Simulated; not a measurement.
# In (Im-3m): settings compared, part 2 of 2

Earlier steps stand in the parts before.

## 4. Relaxation of cell and atoms, PBEsol+D4

The input, input.yaml:

```yaml
crystal:
  lattice:
    - [-1.88252524, 1.88252524, 1.88252524]
    - [1.88252524, -1.88252524, 1.88252524]
    - [1.88252524, 1.88252524, -1.88252524]
  atoms:
    - { symbol: In, position: [0.0, 0.0, 0.0] }
hamiltonian:
  xc: pbesol
  pseudopotentials: { kind: paw }
  dispersion: d4
kpoints:
  mp_grid: { grid: [10, 10, 10] }
scf:
  occupations: { method: fermi_dirac, width: 0.05 }
output:
  forces: true
  stress: true
  eigenvalues: true
  write_density: true
  write_potential: true
  elf: true
  volumetric_format: npy
relax:
  f_tol: 0.01
  max_steps: 40
  cell: { stress_tol: 0.05 }
```

Run with:

```console
$ dft run input.yaml --threads 2 --pin off --max-ram 5632MiB --backend cpu --events-out ev --progress --plain --runs-dir out
```

Run time: 3.4 s. Hardware: 2 threads of Arm Neoverse V1, shared host; peak memory 0.3 GiB.

The run converged. Its results:

```yaml
Free_energy: -5525.6178 eV
Relaxed_volume: 25.01 Å³/atom
Relaxed_cell: a = 3.191 Å, b = 3.191 Å, c = 3.191 Å, α = 109.47°, β = 109.47°, γ = 109.47°
Space_group_after_relaxing_to_0.05_Å: Im-3m (No. 229)
Energy_gained_by_relaxing: 14.4 meV/atom
Ionic_steps: 5
Pressure_after_relaxing: 0.0 GPa
Band_gap_on_the_k_mesh: none (metal or under the smearing width)
```

Step by step:
```csv
step,energy change (eV),largest force (eV/Å),volume (Å³)
1,0.0000,0.0000,26.69
2,-0.0144,0.0000,25.24
3,-0.0148,0.0000,24.97
4,-0.0148,0.0000,25.01
5,-0.0144,0.0000,25.01
```

Final structure:
```
In
1.0
    -1.84223    1.84223    1.84223
     1.84223   -1.84223    1.84223
     1.84223    1.84223   -1.84223
In
1
Direct
  0.00000 0.00000 0.00000
```

Levels at points of the mesh, in eV from the Fermi level:
| k point | band 2 | band 3 | band 4 | band 5 | band 6 | band 7 | band 8 | band 9 | band 10 | band 11 |
| --- | --- | --- | --- | --- | --- | --- | --- | --- | --- | --- |
| (0.00, 0.00, 0.00) | -14.59 | -14.59 | -14.28 | -14.28 | -9.81 | 11.67 | 11.67 | 11.67 | 13.19 | 13.19 |
| (0.00, 0.00, -0.50) | -14.65 | -14.29 | -14.28 | -14.08 | -3.87 | -3.32 | 6.19 | 7.56 | 10.44 | 10.61 |
| (-0.50, -0.50, -0.50) | -14.72 | -14.13 | -14.13 | -14.13 | 1.32 | 1.32 | 1.32 | 1.41 | 5.44 | 5.44 |

Caveat: the plane-wave basis is chosen anew once the cell has moved, so the energies of steps on either side of that aren't comparable; pairwise dispersion overbinds metals, which lowers pressure and volume; the PAW data sets come from PBE, with cores solved anew for the run's functional, which leaves a small shift of forces and pressure.

## 5. Relaxation of cell and atoms, RPBE+D3(BJ)

Changes to input.yaml since step 4:

```diff
@@ -8,5 +8,5 @@
 hamiltonian:
-  xc: pbesol
+  xc: rpbe
   pseudopotentials: { kind: paw }
-  dispersion: d4
+  dispersion: d3bj
 kpoints:
```

Run with:

```console
$ dft run input.yaml --threads 2 --pin off --max-ram 5632MiB --backend cpu --events-out ev --progress --plain --runs-dir out
```

It took 4.7 s on 2 threads of Arm Neoverse V1, shared host; peak memory 0.29 GiB.

The run converged. Its results:

| Quantity | Value |
| --- | --- |
| Free energy | -5608.6385 eV |
| Relaxed volume | 20.24 Å³/atom |
| Relaxed cell | a = 2.974 Å, b = 2.974 Å, c = 2.974 Å, α = 109.47°, β = 109.47°, γ = 109.47° |
| Space group after relaxing (to 0.05 Å) | Im-3m (No. 229) |
| Energy gained by relaxing | 397.1 meV/atom |
| Ionic steps | 8 |
| Pressure after relaxing | 0.0 GPa |
| Band gap on the k mesh | none (metal or under the smearing width) |

The path:
| step | energy change (eV) | largest force (eV/Å) | volume (Å³) |
| --- | --- | --- | --- |
| 1 | 0.0000 | 0.0000 | 26.69 |
| 2 | -0.3012 | 0.0000 | 22.97 |
| 3 | -0.3917 | 0.0000 | 19.62 |
| 4 | -0.3981 | 0.0000 | 20.43 |
| 5 | -0.3987 | 0.0000 | 20.26 |
| 6 | -0.3971 | 0.0000 | 20.26 |
| 7 | -0.3971 | 0.0000 | 20.24 |
| 8 | -0.3971 | 0.0000 | 20.24 |

Final structure:
```
CELL_PARAMETERS angstrom
-1.71692 1.71692 1.71692
1.71692 -1.71692 1.71692
1.71692 1.71692 -1.71692
ATOMIC_POSITIONS crystal
In 0.00000 0.00000 0.00000
```

Levels at points of the mesh, in eV from the Fermi level:
| k point | band 3 | band 4 | band 5 | band 6 | band 7 | band 8 | band 9 | band 10 |
| --- | --- | --- | --- | --- | --- | --- | --- | --- |
| (0.00, 0.00, 0.00) | -15.24 | -14.73 | -14.73 | -11.60 | 13.55 | 13.55 | 13.55 | 14.35 |
| (0.00, 0.00, -0.50) | -14.75 | -14.72 | -14.40 | -4.46 | -3.92 | 7.21 | 8.12 | 11.59 |
| (-0.50, -0.50, -0.50) | -14.48 | -14.48 | -14.48 | 1.18 | 1.18 | 1.18 | 3.21 | 5.72 |

Caveat: the volume moved by over 15 %; the plane-wave basis is chosen anew once the cell has moved, so the energies of steps on either side of that aren't comparable; pairwise dispersion overbinds metals, which lowers pressure and volume; the PAW data sets come from PBE, with cores solved anew for the run's functional, which leaves a small shift of forces and pressure.

## 6. Relaxation of cell and atoms, RPBE+D4

Changes to input.yaml since step 5:

```diff
@@ -10,3 +10,3 @@
   pseudopotentials: { kind: paw }
-  dispersion: d3bj
+  dispersion: d4
 kpoints:
```

Potentials or basis: built-in PAW.

Run with:

```console
$ dft run input.yaml --threads 2 --pin off --max-ram 5632MiB --backend cpu --events-out ev --progress --plain --runs-dir out
```

The program printed:

```text
Warning: RAYON_NUM_THREADS=2 ignored (pool sized by the plan → 2); use --threads N
Engine: dft, aarch64-unknown-linux-gnu
Pseudopotentials: kind: paw
Pseudopotential: In, paw, valence charge 13, recommended cutoff 420 eV (normal), In.paw
Functional definition: RPBE
  parameter kappa = 0.804
  parameter beta = 0.06672455060314922
  exchange = rpbe_x(kappa = kappa, mu = beta*pi^2/3)
  correlation = pbe_c(beta = beta)
Crystal: 1 atoms, lattice volume = 26.686 Å³
Basis set: ecut = 420 eV, 531 PW (Γ), exchange–correlation on 48×48×48 points (8 copies of the dense FFT grid, shifted against one another)
Bands: 11, of which v1, the nominal top of the filled ones, is band 7 counted from 1 (6 counted from 0)
Symmetry: 48 space group operations
Space group: Im-3m (ITA 229), of the structure as read, at distance tolerance 3.0e-5 Å
k-points: 47 of 1000
[... 58 lines left out ...]
  E_ewald      = -1177.993729
  E_disp       = -0.606673  (pairwise vdW)
  E_core_change = 0.067356  (= ΣΔE_core)
  E_smearing   = -0.005466  (= −TS)
  E_closure    = 0.000000  (closes the sum)
  Σ components = -5606.851944   (vs F -5606.851944, Δ=0.00e0)
--- Forces (eV/Å), atoms counted from 1 ---
  atom   1  In     0.00000000     0.00000000     0.00000000
  max |Σ_I F_I| component: 4.62e-32 eV/Å
--- Stress (GPa, compression-positive) ---
       -0.048823      -0.000000       0.000000
        0.000000      -0.048823       0.000000
       -0.000000       0.000000      -0.048823
  P = ⅓ Tr σ = -0.0488 GPa (-0.488 kbar)
--- Band table (eV; the first three rows and the last of 47) ---
  k-point 0: bands = ["-4.5425", "-4.5425", "-4.5425", "-4.2774", "-4.2774", "0.7593", "21.2106", "21.2106", "21.2106", "23.0887", "23.0887"]
  k-point 1: bands = ["-4.5528", "-4.5333", "-4.5032", "-4.2881", "-4.2779", "0.9887", "19.0841", "20.2108", "20.6541", "22.0747", "22.3693"]
  k-point 2: bands = ["-4.5795", "-4.5201", "-4.3986", "-4.3090", "-4.2787", "1.6852", "15.5903", "18.6102", "19.4579", "21.2518", "21.4227"]
  k-point 46: bands = ["-4.6444", "-4.6444", "-4.1525", "-4.1525", "-4.1525", "11.1899", "11.4634", "11.4634", "11.4634", "15.3775", "15.3775"]
--- Relaxed structure (2 steps of the walk, 2 accepted, 1 SCFs on fresh bases) ---
  F+E_penalty+E_count = -5606.85194374 eV   max|allowed force component| = 0.000e0 eV/Å   (the final SCF, on the basis selected at the relaxed cell)
  cell:  # Å, volume = 26.5581 Å³
    - [-1.879513503811988, 1.879513503811988, 1.879513503811988]
    - [1.879513503811988, -1.879513503811988, 1.879513503811988]
    - [1.879513503811988, 1.879513503811988, -1.879513503811988]
  atoms:
    - { symbol: In, position: [0.0, 0.0, 0.0] }
```

Run time: 2.1 s. Hardware: 2 threads of Arm Neoverse V1, shared host; peak memory 0.29 GiB.

Results:

- Free energy: -5606.8519 eV
- Relaxed volume: 26.56 Å³/atom
- Relaxed cell: a = 3.255 Å, b = 3.255 Å, c = 3.255 Å, α = 109.47°, β = 109.47°, γ = 109.47°
- Space group after relaxing (to 0.05 Å): Im-3m (No. 229)
- Energy gained by relaxing: 0.1 meV/atom
- Ionic steps: 3
- Pressure after relaxing: 0.0 GPa
- Band gap on the k mesh: none (metal or under the smearing width)

Step by step:
```tsv
step	energy change (eV)	largest force (eV/Å)	volume (Å³)
1	0.0000	0.0000	26.69
2	-0.0002	0.0000	26.56
3	-0.0001	0.0000	26.56
```

Final structure:
```
In
1.0
    -1.87951    1.87951    1.87951
     1.87951   -1.87951    1.87951
     1.87951    1.87951   -1.87951
In
1
Direct
  0.00000 0.00000 0.00000
```

Levels at points of the mesh, in eV from the Fermi level:
| k point | band 4 | band 5 | band 6 | band 7 | band 8 | band 9 |
| --- | --- | --- | --- | --- | --- | --- |
| (0.00, 0.00, 0.00) | -14.41 | -14.41 | -9.37 | 11.08 | 11.08 | 11.08 |
| (0.00, 0.00, -0.50) | -14.41 | -14.24 | -3.83 | -3.08 | 5.95 | 7.35 |
| (-0.50, -0.50, -0.50) | -14.28 | -14.28 | 1.06 | 1.33 | 1.33 | 1.33 |

Caveat: the plane-wave basis is chosen anew once the cell has moved, so the energies of steps on either side of that aren't comparable; pairwise dispersion overbinds metals, which lowers pressure and volume; the PAW data sets come from PBE, with cores solved anew for the run's functional, which leaves a small shift of forces and pressure.

## 7. Summary

| level | gap on the mesh (eV) | pressure (GPa) | relaxed volume (Å³/atom) |
| --- | --- | --- | --- |
| PBE+D4 | none | 0.0 | 26.33 |
| PBEsol+D3(BJ) | none | 0.0 | 24.43 |
| PBEsol+D4 | none | 0.0 | 25.01 |
| RPBE+D3(BJ) | none | 0.0 | 20.24 |
| RPBE+D4 | none | 0.0 | 26.56 |

Alike in all rows: task relaxation of cell and atoms; potentials or basis built-in PAW; no spin polarisation; cell relaxed; k mesh 10 × 10 × 10; cutoff (eV) 420; smearing fermi-dirac 0.05 eV.

Caveats: the plane-wave basis is chosen anew once the cell has moved, so the energies of steps on either side of that aren't comparable; pairwise dispersion overbinds metals, which lowers pressure and volume; the PAW data sets come from PBE, with cores solved anew for the run's functional, which leaves a small shift of forces and pressure (some runs); the volume moved by over 15 % (some runs).

Total energies depend on the potentials used, so only differences within one code and one set of settings carry meaning.
